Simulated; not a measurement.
**How ScAg stores the work of compression**

Level of theory: DFT PBE, scalar-relativistic, plane waves, PAW. Settings: 420 eV cutoff, 12×12×12 k-mesh, Gaussian smearing of 0.10 eV, no spin polarisation.

The relaxed crystal:

```
Sc Ag
1.0
     3.43706    0.00000    0.00000
     0.00000    3.43706    0.00000
     0.00000    0.00000    3.43706
Sc Ag
1 1
Direct
  0.50000 0.50000 0.50000
  0.00000 0.00000 0.00000
```

Cell and atoms were relaxed at each target pressure within the start's symmetry (Pm-3m), at zero temperature; other phases can be more stable under pressure. H = E + PV with P the target; E is the free energy at the smearing used, whose derivative the pressure is, per atom and counted from zero pressure. The mesh named is that at zero pressure; some other pressures ran on another.

```
P (GPa) V (Å³/atom) E − E0 (meV) H − H0 (meV)
      0       20.302           0.0           0.0
      1       20.060           0.7         125.9
      4       19.420          10.6         495.4
     12       18.119          73.6        1430.6
     25       16.652         241.2        2839.5
     50       14.863         648.1        5286.5
     90       13.167        1371.4        8767.6
```

**Question.** Thermodynamics gives dH/dP = V along a relaxed path. Integrate V over P by the trapezoid rule and compare with the computed enthalpies.

**Answer.** With 1 eV/Å³ = 160.22 GPa, each step adds the mean volume times ΔP / 160.22:
| P (GPa) | ∫V dP (meV) | H − H0 (meV) | difference (meV) |
| --- | --- | --- | --- |
| 1 | 126.0 | 125.9 | 0.0 |
| 4 | 495.6 | 495.4 | 0.2 |
| 12 | 1432.8 | 1430.6 | 2.1 |
| 25 | 2843.4 | 2839.5 | 3.9 |
| 50 | 5302.2 | 5286.5 | 15.6 |
| 90 | 8801.1 | 8767.6 | 33.5 |

V(P) curves upward, so the trapezoid rule runs high; integrating a smooth curve through the same points puts that excess at about 36.6 meV at 90 GPa, against the 33.5 meV found. What is left comes from the shape of V(P) between points this far apart, and from the mesh, the smearing and the stress tolerance.

**Question.** At 90 GPa, how much of the enthalpy change is stored energy and how much is the PV term?

**Answer.** E rises by 1371 meV/atom and PV is 90 × 13.167 / 160.22 = 7396 meV/atom, so PV makes 84 % of ΔH. So between rival structures at high pressure a small difference in volume can outweigh the difference in energy: 1 % of this volume is worth 74.0 meV/atom at this pressure.

**Question.** What bulk modulus do the lowest pressures give?

**Answer.** From the pressures that the runs reached, -1.00 GPa (20.559 Å³) and 1.00 GPa (20.060 Å³), B = −ΔP/Δln V = 2.00 / 0.0246 = 81 GPa, a mean over that range.

Run times: 8 of the runs behind this (inputs of 2 atoms) needed 14 to 24 s of wall time each (median 16 s), on one thread of Arm Neoverse V1 (where recorded). Of these: PBE cell relaxation, 18 s. Some hosts were shared, so the times are rough. The program was a development build.
